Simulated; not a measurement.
The system is CrBr2.

```
Br Cr
1.0
     3.74467   -1.83106    0.00000
     3.74467    1.83106    0.00000
    -0.72685    0.00000    6.46595
Br Cr
2 1
Cartesian
  2.0956 0.0000 4.9579
  4.6669 0.0000 1.5080
  0.0000 0.0000 0.0000
```

The cell is a database's computed one.

| Property | Result |
| --- | --- |
| Program | unnamed code |
| Task | relaxation of cell and atoms |
| Functional | PBEsol |
| Potentials or basis | all-electron LAPW, scalar-relativistic |
| Basis error allowed | 0.002 eV/atom |
| k mesh | 8 × 8 × 4 |
| Occupations | fermi-dirac, width 0.05 eV |
| Spin | collinear spin, ferromagnetic start |
| Starting moments | [0.0, 0.0, 3.0] μB |

At the start: volume 29.56 Å³/atom.

How do energy, volume and symmetry change on relaxing?

Over 8 steps the energy falls by 17.2 meV/atom and the volume is 27.36 Å³/atom (-7.4 %); space group C2/m (No. 12, to 0.05 Å); moment 4.00 μB per cell.

The path:
```csv
step,energy change (eV),largest force (eV/Å),volume (Å³)
1,0.0000,0.3964,88.67
2,-0.0396,0.2406,83.95
3,-0.0494,0.0173,83.40
4,-0.0508,0.0049,82.78
5,-0.0515,0.0045,81.95
6,-0.0515,0.0022,82.04
7,-0.0515,0.0002,82.09
8,-0.0516,0.0002,82.09
```

Final structure:
```
CELL_PARAMETERS angstrom
3.54546 -1.79895 -0.00264
3.54546 1.79895 -0.00264
-0.69273 0.00000 6.43608
ATOMIC_POSITIONS crystal
Br 0.34697 0.34697 0.77000
Br 0.65303 0.65303 0.23000
Cr 0.00000 0.00000 0.00000
```

Caveat: this functional lacks dispersion, which binds the layers, so the pressure and a relaxed spacing across them are unreliable.

Time and hardware: the PBEsol cell relaxation behind this (3 atoms in its input) took 60 s on 4 threads of AMD EPYC 9R45 (Zen 5), with a peak memory of 0.97 GiB. Launch command: `dft run input.yaml --threads 4 --pin off --max-ram 12288MiB --backend cpu --events-out ev --progress --plain --runs-dir out`. The host was shared with other jobs. The program was a development build.
